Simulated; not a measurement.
The cell is COD entry 9008640, as deposited and not checked against the literature; nothing was relaxed.

GdSe: DFT, PBE, all-electron LAPW, scalar-relativistic.

Command: `dft run input.yaml --threads 1 --pin off --max-ram 3072MiB --backend cpu --events-out ev --progress --plain --runs-dir out` The run took 2.3 min on 1 thread of Arm Neoverse V1 (shared host).

```yaml
crystal:
  lattice:
    - [0.0, 2.8855, 2.8855]
    - [2.8855, 0.0, 2.8855]
    - [2.8855, 2.8855, 0.0]
  atoms:
    - { symbol: Gd, position: [0.0, 0.0, 0.0], spin: 7.0 }
    - { symbol: Se, position: [0.5, 0.5, 0.5] }
magnetization:
  spin_polarized: true
kpoints:
  mp_grid: { grid: [12, 12, 12] }
  band_path:
    path:
      - [0.0, 0.0, 0.0]
      - [0.5, 0.0, 0.5]
      - [0.625, 0.25, 0.625]
      - [0.375, 0.375, 0.75]
      - [0.0, 0.0, 0.0]
      - [0.5, 0.5, 0.5]
      - [0.5, 0.25, 0.75]
      - [0.5, 0.0, 0.5]
    npoints: 14
scf:
  occupations: { method: fermi_dirac, width: 0.05 }
hamiltonian:
  xc: pbe
  pseudopotentials: { kind: all_electron, lapw: { basis_error: 0.00025 } }
output:
  forces: true
  stress: true
  eigenvalues: true
  populations: true
  dos: { projected: true, de: 0.2, e_range: [-14, 8] }
```

Output:

```
Gd: projections on atomic orbitals take those of the free atom 1s2 2s2 2p6 3s2 3p6 3d10 4s2 4p6 4d10 4f7 5s2 5p6 5d1 6s2, of charge +0.00 (hamiltonian.pseudopotentials.projection_atoms)
Se: projections on atomic orbitals take those of the free atom 1s2 2s2 2p6 3s2 3p6 3d10 4s2 4p4, of charge +0.00 (hamiltonian.pseudopotentials.projection_atoms)
LAPW: plane waves up to 8.375 Å⁻¹, error target 2.5e-4 eV per atom; small_component_spin mean_spin; Se in spheres of 1.354 Å, 24 of its electrons in bands, Dirac shells []; Gd in spheres of 1.531 Å, 36 of its electrons in bands, Dirac shells []
Engine: dft
Pseudopotentials: kind: all_electron
Pseudopotential: Gd, LAPW, valence charge 36, Koelling and Harmon's equation, gaussian nucleus
Pseudopotential: Se, LAPW, valence charge 24, Koelling and Harmon's equation, gaussian nucleus
Functional definition: PBE
  parameter kappa = 0.804
  parameter beta = 0.06672455060314922
  exchange = pbe_x(kappa = kappa, mu = beta*pi^2/3)
  correlation = pbe_c(beta = beta)
Crystal: 2 atoms, lattice volume = 48.050 Å³
Basis set: ecut = 267.2218143481301 eV, 531 PW (Γ), exchange–correlation at level 2
Bands: 41, of which v1, the nominal top of the filled ones, is band 30 counted from 1 (29 counted from 0)
Symmetry: 48 space group operations
Space group: Fm-3m (ITA 225), of the structure as read, at distance tolerance 3.6e-5 Å
Magnetic group: BNS 225.116 (UNI 1618), of the structure as read, at distance tolerance 3.6e-5 Å
k-points: 72 of 1728
Non-local potential: Gd, projectors of the file, none
Non-local potential: Se, projectors of the file, none
Initial density: superposition of atomic densities (chi_scale 0.1, normalization cell, long waves kept (reshape's long-wave potential 0.00 eV rms))
Starting moments: Σ|m| = 7 μB on 1 of 2 sites
Initial wavefunctions: plane waves of lowest kinetic energy (no species holds an atomic orbital)
Functional: x = pbe(κ = 0.804, μ = 0.2195149727645171), c = pbe(β = 0.06672455060314922)
iter 1 solved again at ethr=4.73e-4 eV; its pass at ethr=1.00e-1 eV (dr2=2.84e-1 eV) is discarded
SCF iter   1: F=—  HF=-372822.434075 eV  |F-HF|=—  |Δ(HF+E_count)|=         —  Δρ=9.50e-3 (↑7.54e-3 ↓9.50e-3)  dr2=2.84e-1  dr2_m=5.86e-4  M=7.030 μB ∫|m|=7.084 μB  β_m=0.30  ethr=4.73e-4  ⟨swp⟩=2.5  Hψ=35943  notcnv=0
Mixer restart at iter 1: flushing history
preconditioner: auto → Kerker (q_TF=auto, 2.831 Å⁻¹)  [metal: Δε(μ)=0.082 eV  Ē_g=13.568 eV  σ=0.050 eV  W_gap=0.39  n_scr=14 (ndim 8)  ℏωp=25.1 eV  f_vac=0.002  D(μ)=0.86/eV (n_scr^D=0)]
spin=Collinear: Kerker preconditioning applied to the charge; magnetization (m = ρ↑ − ρ↓) channel mixes plain (no charge-response kernel on spin).
SCF iter   2: F=—  HF=-372822.455107 eV  |F-HF|=—  |Δ(HF+E_count)|=   2.10e-2  Δρ=8.00e-3 (↑6.59e-3 ↓8.00e-3)  dr2=2.16e-1  dr2_m=2.77e-4  M=7.027 μB ∫|m|=7.084 μB  β_m=0.49  ethr=4.73e-4  ⟨swp⟩=2.0  Hψ=17384  notcnv=0
SCF iter   3: F=—  HF=-372822.533454 eV  |F-HF|=—  |Δ(HF+E_count)|=   7.83e-2  Δρ=4.05e-3 (↑4.00e-3 ↓4.05e-3)  dr2=6.39e-2  dr2_m=1.95e-4  M=6.978 μB ∫|m|=7.043 μB  β_m=0.47  ethr=3.60e-4  ⟨swp⟩=2.0  Hψ=17844  notcnv=0
SCF iter   4: F=—  HF=-372822.590755 eV  |F-HF|=—  |Δ(HF+E_count)|=   5.73e-2  Δρ=3.13e-3 (↑3.13e-3 ↓2.80e-3)  dr2=3.38e-2  dr2_m=3.09e-4  M=6.952 μB ∫|m|=7.019 μB  β_m=0.19  ethr=1.07e-4  ⟨swp⟩=2.0  Hψ=16949  notcnv=0
SCF iter   5: F=—  HF=-372822.625275 eV  |F-HF|=—  |Δ(HF+E_count)|=   3.45e-2  Δρ=2.30e-3 (↑2.30e-3 ↓1.99e-3)  dr2=1.75e-2  dr2_m=2.05e-4  M=6.917 μB ∫|m|=6.985 μB  β_m=0.56  ethr=5.64e-5  ⟨swp⟩=2.0  Hψ=16719  notcnv=0
iter 6 solved again at ethr=3.04e-7 eV; its pass at ethr=2.91e-5 eV (dr2=1.82e-4 eV) is discarded
SCF iter   6: F=—  HF=-372822.658158 eV  |F-HF|=—  |Δ(HF+E_count)|=         —  Δρ=3.49e-4 (↑3.19e-4 ↓3.49e-4)  dr2=1.81e-4  dr2_m=2.56e-5  M=6.814 μB ∫|m|=6.893 μB  β_m=0.53  ethr=3.04e-7  ⟨swp⟩=2.4  Hψ=28922  notcnv=0
the basis was enlarged: its passes take 2.8 MiB over the memory plan, 2 of 2 planned eigensolver slots
SCF iter   7: F=—  HF=-372822.658386 eV  |F-HF|=—  |Δ(HF+E_count)|=   2.28e-4  Δρ=2.12e-4 (↑2.11e-4 ↓2.12e-4)  dr2=9.99e-5  dr2_m=7.69e-6  M=6.802 μB ∫|m|=6.884 μB  β_m=0.74  ethr=3.01e-7  ⟨swp⟩=2.3  Hψ=17273  notcnv=0
SCF iter   8: F=—  HF=-372822.658439 eV  |F-HF|=—  |Δ(HF+E_count)|=   5.29e-5  Δρ=1.16e-4 (↑1.16e-4 ↓1.10e-4)  dr2=3.77e-5  dr2_m=1.38e-6  M=6.797 μB ∫|m|=6.880 μB  β_m=0.87  ethr=1.66e-7  ⟨swp⟩=2.4  Hψ=17314  notcnv=0
SCF iter   9: F=—  HF=-372822.658447 eV  |F-HF|=—  |Δ(HF+E_count)|=   7.99e-6  Δρ=3.53e-5 (↑3.53e-5 ↓3.07e-5)  dr2=4.20e-6  dr2_m=1.40e-8  M=6.793 μB ∫|m|=6.877 μB  β_m=0.93  ethr=6.29e-8  ⟨swp⟩=2.8  Hψ=17374  notcnv=0
SCF iter  10: F=—  HF=-372822.658449 eV  |F-HF|=—  |Δ(HF+E_count)|=   1.63e-6  Δρ=1.72e-5 (↑1.03e-5 ↓1.72e-5)  dr2=5.50e-7  dr2_m=2.02e-8  M=6.794 μB ∫|m|=6.878 μB  β_m=0.87  ethr=7.00e-9  ⟨swp⟩=2.3  Hψ=17290  notcnv=0
SCF iter  11: F=—  HF=-372822.658449 eV  |F-HF|=—  |Δ(HF+E_count)|=   7.56e-8  Δρ=9.39e-6 (↑5.16e-6 ↓9.39e-6)  dr2=1.19e-7  dr2_m=1.06e-8  M=6.794 μB ∫|m|=6.878 μB  β_m=0.94  ethr=9.17e-10  ⟨swp⟩=2.0  Hψ=17234  notcnv=0
SCF iter  12: F=—  HF=-372822.658449 eV  |F-HF|=—  |Δ(HF+E_count)|=   6.14e-8  Δρ=2.44e-6 (↑1.55e-6 ↓2.44e-6)  dr2=3.33e-9  dr2_m=1.37e-9  M=6.794 μB ∫|m|=6.878 μB  β_m=0.97  ethr=1.99e-10  ⟨swp⟩=2.8  Hψ=17486  notcnv=0
SCF iter  13: F=-372822.658449 eV  HF=-372822.658449 eV  |F-HF|=1.08e-8  |Δ(HF+E_count)|=   3.81e-8  Δρ=1.09e-6 (↑8.90e-7 ↓1.09e-6)  dr2=8.20e-10  dr2_m=2.40e-10  M=6.794 μB ∫|m|=6.878 μB  ethr=1.03e-11 (applied; sched 5.55e-12)  ⟨swp⟩=3.0  Hψ=18437  notcnv=0
SCF 1 converged in 13 iterations: F = -372822.658449 eV  dr2 = 8.20e-10
NSCF: frozen V_eff on 99 k-points
SCF converged after 13 iterations
Magnetization: 6.7941 μB (33.3971 up, 26.6029 down)
Absolute magnetization: 6.8780 μB (∫|ρ↑−ρ↓|)
Spin contamination: 0.0790 ħ² per cell (⟨S²⟩ above its minimum at these occupations)
Per-site moments (μB) at R_I (Å): [(6.81076611500276, 1.5314205419309066), (-0.03091102110559163, 1.3540794150717925)]
Free energy (F): -372822.658449 eV
Harris-Foulkes:  -372822.658449 eV  (|F-HF|=1.08e-8)
Internal energy: -372822.641035 eV  (E = F + TS)
E sigma→0 (E₀):  -372822.649742 eV
Entropy (-TS):   -0.017413 eV (-8.707 meV/atom)
Fermi energy:    15.970422 eV
--- Per-component energies (eV) ---
  E_band       = -4886.680747
  E_kinetic    = 401070.241246
  E_xc         = -9204.392423
  E_electrostatic = -764688.489859  (all electrons and nuclei)
  E_smearing   = -0.017413  (= −TS)
  E_closure    = 0.000000  (closes the sum)
  E_atoms      = -372801.350821  (free atoms, spherical and without spin; not in F)
  Σ components = -372822.658449   (vs F -372822.658449, Δ=0.00e0)
  Basis errors (estimates in eV, not in F): energy 9.9e-5 per atom: plane waves 8.3e-5 (4.5e-5 summed), levels above the bands 2.0e-72, relativity 1.3e-7, radial functions 1.6e-5, core shells 6.2e-11; eigenvalues (radial functions only) 8.9e-7; not estimated: angular momenta, meshes, grids; target (lapw.basis_error) 2.5e-4; muffin-tin radii Se 1.354 Å, Gd 1.531 Å
--- Forces (eV/Å), atoms counted from 1 ---
  atom   1  Gd     0.00000000     0.00000000     0.00000000
  atom   2  Se     0.00000000    -0.00000000     0.00000000
  max |Σ_I F_I| component: 3.06e-30 eV/Å
--- Stress (GPa, compression-positive) ---
        3.365942       0.000000       0.000000
        0.000000       3.365942      -0.000000
        0.000000      -0.000000       3.365942
  P = ⅓ Tr σ = 3.3659 GPa (33.659 kbar)
--- Band table (eV; the first three rows and the last of 144) ---
  k-point 0 ↑: bands = ["-348.6640", "-255.7282", "-255.7282", "-255.7282", "-193.1067", "-132.5739", "-132.5739", "-132.5739", "-127.2940", "-127.2940", "-127.2928", "-127.2928", "-127.2928", "-32.8005", "-32.8005", "-32.7892", "-32.7892", "-32.7892", "-29.4272", "-6.8927", "-6.8927", "-6.8927", "1.0794", "11.0983", "11.0983", "11.0983", "11.3964", "11.4382", "11.4382", "11.4382", "13.6340", "13.6340", "13.6340", "15.9022", "15.9022", "15.9022", "16.7430", "16.7430", "16.8533", "22.6206", "29.0495"]
  k-point 1 ↑: bands = ["-348.6640", "-255.7282", "-255.7282", "-255.7282", "-193.1067", "-132.5739", "-132.5739", "-132.5739", "-127.2940", "-127.2940", "-127.2928", "-127.2928", "-127.2928", "-32.8005", "-32.8005", "-32.7892", "-32.7892", "-32.7892", "-29.4263", "-6.9183", "-6.8942", "-6.8942", "1.1491", "11.0606", "11.0999", "11.0999", "11.3988", "11.4331", "11.4331", "11.4384", "13.1607", "13.3639", "13.3639", "16.0247", "16.0487", "16.0487", "17.1211", "17.1211", "17.3349", "22.9132", "27.9843"]
  k-point 2 ↑: bands = ["-348.6640", "-255.7282", "-255.7282", "-255.7282", "-193.1067", "-132.5739", "-132.5739", "-132.5739", "-127.2940", "-127.2940", "-127.2928", "-127.2928", "-127.2928", "-32.8005", "-32.8005", "-32.7892", "-32.7892", "-32.7892", "-29.4236", "-6.9869", "-6.8981", "-6.8981", "1.3427", "10.9094", "11.1056", "11.1056", "11.4054", "11.4198", "11.4198", "11.4389", "12.3423", "12.8208", "12.8208", "16.1935", "16.4128", "16.4128", "18.0467", "18.0467", "18.4274", "23.6490", "26.4856"]
  k-point 71 ↓: bands = ["-342.8294", "-249.9324", "-249.9324", "-249.9324", "-193.1102", "-132.5779", "-132.5779", "-132.5779", "-121.5539", "-121.5539", "-121.5497", "-121.5497", "-121.5497", "-32.8063", "-32.8058", "-32.7950", "-32.7950", "-32.7948", "-26.4119", "-4.9626", "-4.9626", "-4.9111", "1.9135", "11.0899", "11.5391", "11.5391", "16.1281", "16.1281", "16.4168", "16.4168", "16.4374", "16.4612", "16.5559", "17.8485", "17.8485", "19.3121", "20.1385", "20.6443", "24.3600", "24.4061", "24.9599"]
--- Löwdin populations: 2 sites ---
  site symbol       q [e]    m [muB]
     0     Gd     63.7788     6.8457
     1     Se     34.1532    -0.0369
  spilling = 0.000694 (of n_electrons = 98.000000)
```

populations.tsv:

```
# site	symbol	l	j	q_up	q_dn
# orbitals = lowdin
# n_electrons = 98.000000
# spilling = 0.000694
# projection_atom_Gd: 1s2 2s2 2p6 3s2 3p6 3d10 4s2 4p6 4d10 4f7 5s2 5p6 5d1 6s2
# projection_atom_Se: 1s2 2s2 2p6 3s2 3p6 3d10 4s2 4p4
0	Gd	0_1S	-	1.000000	1.000000
0	Gd	0_2S	-	0.999994	0.999994
0	Gd	0_3S	-	0.999927	0.999925
0	Gd	0_4S	-	0.999202	0.999205
0	Gd	0_5S	-	0.985724	0.988266
0	Gd	0_6S	-	0.207795	0.199545
0	Gd	1_2P	-	3.000000	3.000000
0	Gd	1_3P	-	2.999999	2.999999
0	Gd	1_4P	-	2.999956	2.999958
0	Gd	1_5P	-	2.993770	2.988407
0	Gd	2_3D	-	4.999999	4.999998
0	Gd	2_4D	-	4.999974	4.999951
0	Gd	2_5D	-	1.136279	1.035561
0	Gd	3_4F	-	6.989612	0.255761
1	Se	0_1S	-	0.999994	0.999994
1	Se	0_2S	-	0.999724	0.999722
1	Se	0_3S	-	0.994280	0.994222
1	Se	0_4S	-	0.814337	0.817159
1	Se	1_2P	-	2.999996	2.999996
1	Se	1_3P	-	2.998907	2.998880
1	Se	1_4P	-	2.251498	2.285695
1	Se	2_3D	-	4.999432	4.999393
```

Semilocal functionals without a Hubbard term describe localised f shells poorly; where the shell is localised, the real material differs.

Other magnetic orders may lie lower; this is the state that the run reached.
